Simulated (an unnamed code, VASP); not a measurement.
## Mg36O35 (V_O) in two plane-wave programs

One calculation is typed for both programs; each brings its own data sets. How far apart do they land? The cell is taken from a series of runs on this material, whose earlier steps may have relaxed, scaled, displaced or heated it; both programs get it as it stands.

Method: plane waves, with VASP 6.6.1 beside it; PBE0 form with 30 % exact exchange, in the unnamed code.

### 1. Starting point

The cell holds 71 atoms: 36 Mg and 35 O. Its edges and angles: a = 8.941 Å, b = 8.941 Å, c = 11.921 Å, α = 60.0°, β = 60.0°, γ = 60.0°. It derives from MgO (MgO (Fm-3m)). Nearest the centre at fractional (0.500, 0.500, 0.625): Mg20 at 2.12 Å, Mg23 at 2.12 Å, Mg24 at 2.12 Å, Mg35 at 2.13 Å, Mg31 at 2.13 Å, Mg32 at 2.13 Å, O47 at 2.98 Å, O43 at 2.98 Å.

Structure file:

```xyz
71
Lattice="0.0000 6.3223 6.3223 6.3223 0.0000 6.3223 8.4297 8.4297 0.0000" Properties=species:S:1:pos:R:3 pbc="T T T"
Mg    6.3222    0.0023    6.3238
Mg    2.1056    2.1080    0.0031
Mg    4.2113    4.2137    0.0029
Mg   12.6462    6.3262    6.3239
Mg    2.1090    6.3235    8.4291
Mg    4.2100    2.1084    2.1134
Mg    6.3218    4.2158    2.1094
Mg    8.4294    6.3248    2.1091
Mg    4.2178    6.3242   10.5357
Mg    6.3189    2.1092    4.2201
Mg    8.4282    4.2153    4.2179
Mg   10.5358    6.3243    4.2174
Mg    6.3211    2.1114    8.4291
Mg    2.1060    4.2123    2.1134
Mg   10.5356    6.3242    8.4317
Mg   12.6447    8.4317    8.4313
Mg   10.5349   10.5373    4.2189
Mg    4.2139    4.2163    4.2167
Mg    6.3220    6.3244    4.2172
Mg    8.4291    8.4313    4.2005
Mg    4.2162    2.1116    6.3244
Mg    6.3185    4.2139    6.3248
Mg    8.4276    6.3051    6.3252
Mg   10.5547    8.4321    6.3239
Mg    6.3218    4.2202   10.5358
Mg    2.1067    6.3213    4.2200
Mg    4.2128    8.4306    4.2179
Mg    6.3219   10.5381    4.2175
Mg    2.1093    4.2188    6.3243
Mg    4.2115    6.3208    6.3247
Mg    6.3028    8.4300    6.3251
Mg    8.4298   10.5571    6.3241
Mg   12.6436   12.6459    8.4324
Mg    6.3224    6.3248    8.4303
Mg    8.4285    8.4309    8.4487
Mg   10.5355   10.5379    8.4320
O     2.1060    2.1083    2.1089
O     4.2129    4.2152    2.1101
O     6.3222    6.3246    2.1089
O     8.4295    8.4319    2.1071
O     4.2135    2.1086    4.2183
O     6.3211    4.2158    4.2184
O     8.4289    6.3196    4.2127
O    10.5420    8.4321    4.2115
O     6.3216    2.1085    6.3246
O     8.4282    4.2137    6.3251
O    10.5395    6.3204    6.3246
O    12.6462    8.4317    6.3240
O     2.1062    4.2158    4.2182
O     4.2134    6.3235    4.2184
O     6.3171    8.4312    4.2127
O     8.4298   10.5440    4.2118
O     4.2139    4.2163    6.3246
O     6.3180    6.3204    6.3270
O    10.5394   10.5418    6.3220
O     6.3216    4.2167    8.4308
O     8.4277    6.3182    8.4374
O    10.5404    8.4312    8.4366
O    12.6440   10.5387    8.4307
O     2.1061    6.3240    6.3246
O     4.2113    8.4305    6.3252
O     6.3181   10.5420    6.3246
O     8.4294   12.6486    6.3239
O     4.2144    6.3240    8.4308
O     6.3160    8.4303    8.4373
O     8.4287   10.5431    8.4368
O    10.5364   12.6465    8.4307
O     6.3218    6.3242   10.5402
O     8.4280    8.4304   10.5421
O    10.5353   10.5378   10.5403
O    12.6447   12.6470   10.5390
```

### 2. VASP: single point, PBE0 form with 30 % exact exchange

With cell and atoms fixed, the geometry can't cause a difference; cores, projectors, grids and the points listed under the comparison can.

Lines of VASP's logs that name or quote its potential files are left out.

The run reads the wave functions of an earlier VASP run, which isn't shown here.

File INCAR:

```
SYSTEM = Mg36O35
PREC = Accurate
ENCUT = 520
EDIFF = 1E-06
NELM = 100
ISMEAR = 0
SIGMA = 0.01
LREAL = Auto
ALGO = Normal
LHFCALC = .TRUE.
AEXX = 0.3
GGA = PE
LASPH = .TRUE.
NBANDS = 190
PRECFOCK = Fast
LORBIT = 11
LWAVE = .FALSE.
LCHARG = .FALSE.
ISIF = 2
```

File POSCAR:

```
Mg36O35
1.0
    0.0000000000      6.3222985609      6.3222985609
    6.3222985609      0.0000000000      6.3222985609
    8.4297314145      8.4297314145      0.0000000000
Mg O
36 35
Direct
    0.0003100000      0.9999300000      0.0000400000
    0.0004300000      0.0000600000      0.2497400000
    0.0004200000      0.0000400000      0.4995500000
    0.0003100000      0.9999500000      0.7502300000
    0.9999200000      0.3333100000      0.0002000000
    0.0009300000      0.3333400000      0.2494200000
    0.0002700000      0.3333800000      0.4999100000
    0.0003500000      0.3332400000      0.7500300000
    0.9998000000      0.6666400000      0.0003700000
    0.0008200000      0.6666700000      0.2495900000
    0.0003900000      0.6667500000      0.4997600000
    0.0004700000      0.6666000000      0.7498900000
    0.3336900000      0.9995500000      0.0002000000
    0.3337100000      0.0005600000      0.2494100000
    0.3337600000      0.9998900000      0.4999000000
    0.3336100000      0.9999700000      0.7500300000
    0.3338400000      0.3334600000      0.9996400000
    0.3336700000      0.3332900000      0.2499200000
    0.3337100000      0.3333200000      0.4999700000
    0.3323700000      0.3320200000      0.7509100000
    0.3337200000      0.6666100000      0.0002000000
    0.3337500000      0.6666400000      0.2495700000
    0.3323700000      0.6680900000      0.4986800000
    0.3322600000      0.6679900000      0.7510900000
    0.6670200000      0.9994300000      0.0003700000
    0.6670500000      0.0004300000      0.2495900000
    0.6671400000      0.0000100000      0.4997500000
    0.6669800000      0.0001000000      0.7498800000
    0.6669900000      0.3333300000      0.0002200000
    0.6670100000      0.3333700000      0.2495700000
    0.6684600000      0.3319900000      0.4986900000
    0.6683800000      0.3319100000      0.7510800000
    0.6670600000      0.6666900000      0.9998600000
    0.6669000000      0.6665300000      0.2501200000
    0.6683600000      0.6679800000      0.4988700000
    0.6670400000      0.6666600000      0.7498100000
    0.1669700000      0.1666000000      0.1248800000
    0.1670600000      0.1666900000      0.3747500000
    0.1669700000      0.1665900000      0.6250400000
    0.1668300000      0.1664500000      0.8751400000
    0.1671400000      0.5000700000      0.1247800000
    0.1671100000      0.5001100000      0.3747800000
    0.1663500000      0.4999700000      0.6249200000
    0.1662000000      0.4999300000      0.8756300000
    0.1669900000      0.8333700000      0.1248900000
    0.1669200000      0.8335300000      0.3746700000
    0.1665100000      0.8338500000      0.6248900000
    0.1668300000      0.8334400000      0.8751100000
    0.5004400000      0.1667600000      0.1247800000
    0.5004900000      0.1667300000      0.3747800000
    0.5003500000      0.1659700000      0.6249100000
    0.5002900000      0.1658900000      0.8755900000
    0.5003700000      0.4999900000      0.1248900000
    0.5005600000      0.5001900000      0.3743500000
    0.5001700000      0.4997900000      0.8754200000
    0.5002900000      0.8332200000      0.1250000000
    0.5004400000      0.8341000000      0.3741800000
    0.5004000000      0.8340200000      0.6248700000
    0.5002500000      0.8332400000      0.8750000000
    0.8337500000      0.1666100000      0.1248900000
    0.8339100000      0.1665500000      0.3746600000
    0.8342300000      0.1661300000      0.6249000000
    0.8338100000      0.1664500000      0.8751200000
    0.8335900000      0.4999100000      0.1250100000
    0.8344700000      0.5000600000      0.3742100000
    0.8344400000      0.5000100000      0.6248700000
    0.8336200000      0.4998700000      0.8750100000
    0.8337600000      0.8333800000      0.1249000000
    0.8339100000      0.8335300000      0.3746500000
    0.8337800000      0.8333900000      0.6247400000
    0.8336600000      0.8333000000      0.8750400000
```

File KPOINTS:

```
Automatic mesh
0
Gamma
1 1 1
0 0 0
```

The projector-augmented-wave data sets are Mg and O (PBE family, release 64).

Run with:

```bash
> export OMP_NUM_THREADS=3
> mpirun -np 1 vasp_gam
```

Numbers of over 12 decimals in the logs are rounded to 6 here.

Output:

```text
[banner, memory and clock lines left out]
running    1 mpi-ranks, on    1 nodes
[...]
Offloading initialized ...    1 GPUs detected
[...]
LDA part: xc-table for (Slater+PW92), standard interpolation
 found WAVECAR, reading the header
 POSCAR, INCAR and KPOINTS ok, starting setup
[...]
reading WAVECAR
 the WAVECAR file was read successfully
 initial charge from wavefunction
 entering main loop
       N       E                     dE             d eps       ncg     rms          rms(c)
DAV:   1    -0.539008760447E+03   -0.53901E+03   -0.11421E+01   400   0.888E+00    0.203E+00
DAV:   2    -0.539184678243E+03   -0.17592E+00   -0.40710E-01   440   0.125E+00    0.132E+00
DAV:   3    -0.539157119952E+03    0.27558E-01   -0.19351E-02   432   0.303E-01    0.815E-01
DAV:   4    -0.539148596735E+03    0.85232E-02   -0.11797E-02   432   0.218E-01    0.535E-01
[...]
DAV:  11    -0.539144700334E+03    0.45172E-05   -0.20787E-06   258   0.485E-03    0.128E-02
DAV:  12    -0.539144698693E+03    0.16405E-05   -0.90906E-07   226   0.355E-03    0.753E-03
DAV:  13    -0.539144698077E+03    0.61592E-06   -0.29156E-07   248   0.221E-03
   1 F= -.53914470E+03 E0= -.53914470E+03  d E =-.528683E-23
```

Parts of OUTCAR (step 2):

```text
 POSITION                                       TOTAL-FORCE (eV/Angst)
 -----------------------------------------------------------------------------------
      6.32219      0.00230      6.32382        -0.002442     -0.002097     -0.001366
      2.10562      2.10796      0.00310         0.001049      0.001900      0.001348
      4.21133      4.21373      0.00291         0.012386      0.012210      0.000724
     12.64622      6.32620      6.32394        -0.012002     -0.010111      0.000073
      2.10897      6.32348      8.42908         0.003819     -0.000048      0.004676
      4.21002      2.10842      2.11335         0.005276      0.000414      0.003180
      6.32183      4.21581      2.10943        -0.006302      0.004987     -0.003952
      8.42939      6.32476      2.10906        -0.001291      0.008258     -0.009084
      4.21782      6.32415     10.53573        -0.003048     -0.001232     -0.001774
      6.31886      2.10916      4.22007        -0.004353     -0.000080     -0.005120
      8.42824      4.21531      4.21786         0.001214     -0.007213      0.009512
     10.53582      6.32434      4.21742         0.005153     -0.005395      0.003005
      6.32114      2.11137      8.42914        -0.000595      0.002804      0.004314
      2.10600      4.21227      2.11335         0.000982      0.005359      0.002962
[...]
-----------------------------------------------------------------------------------
    total drift:                                0.000712     -0.004354      0.001647

  FREE ENERGIE OF THE ION-ELECTRON SYSTEM (eV)
  ---------------------------------------------------
  free  energy   TOTEN  =      -539.1446980774 eV

  energy  without entropy=     -539.1446980774  energy(sigma->0) =     -539.14469808
```

The run ends at a pressure of -2.26 GPa, with forces up to 0.089 eV/Å.

[end of part 1 of 2]

[Lines on the potential files, build, host, timing and source positions are cut from VASP's logs without a mark.]

[Logs are printed without paths, hosts, clocks, repeated set-up lines and the standing remarks that a program may print on its own settings, such as how far it seeks lower states.]

[Hosts, paths, dates, database ids (printed as entryN), source tags and the programs' standing remarks are cut or masked in the printed files.]

[VASP runs that did not converge can be left out without a line of their own.]
